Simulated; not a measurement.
Ba:

```
Ba
1.0
     0.00000    3.23267    3.23267
     3.23267    0.00000    3.23267
     3.23267    3.23267    0.00000
Ba
1
Direct
  0.00000 0.00000 0.00000
```

This isn't the form of Ba at room conditions, which is bcc.

- Program: an electronic-structure code
- Task: relaxation of cell and atoms
- Functional: LDA
- Potentials or basis: all-electron LAPW, scalar-relativistic
- Basis error allowed: 0.001 eV/atom
- k mesh: 7 × 7 × 7
- Occupations: fermi-dirac, width 0.05 eV
- Spin: no spin polarisation

At the start: volume 67.56 Å³/atom.

Question: How do energy, volume and symmetry change on relaxing?

Answer: Over 5 steps the energy falls by 69.0 meV/atom and the volume is 54.12 Å³/atom (-19.9 %); space group Fm-3m (No. 225, to 0.05 Å).

Step by step:
| step | energy change (eV) | largest force (eV/Å) | volume (Å³) |
| --- | --- | --- | --- |
| 1 | 0.0000 | 0.0000 | 67.56 |
| 2 | -0.0263 | 0.0000 | 64.54 |
| 3 | -0.0682 | 0.0000 | 55.42 |
| 4 | -0.0690 | 0.0000 | 54.12 |
| 5 | -0.0690 | 0.0000 | 54.12 |

Final structure:
```yaml
crystal:
  lattice:
    - [0.00000, 3.00219, 3.00219]
    - [3.00219, 0.00000, 3.00219]
    - [3.00219, 3.00219, 0.00000]
  atoms:
    - { symbol: Ba, position: [0.00000, 0.00000, 0.00000] }
```

Caveat: the volume moved by over 15 %.

Timing: the LDA cell relaxation behind this took 5.3 s of wall time on one thread of Arm Neoverse V1, with a peak memory of 0.21 GiB. The command was `dft run input.yaml --threads 1 --pin off --max-ram 3072MiB --backend cpu --events-out ev --progress --plain --runs-dir out`. The host was shared with other jobs. The program was a development build.
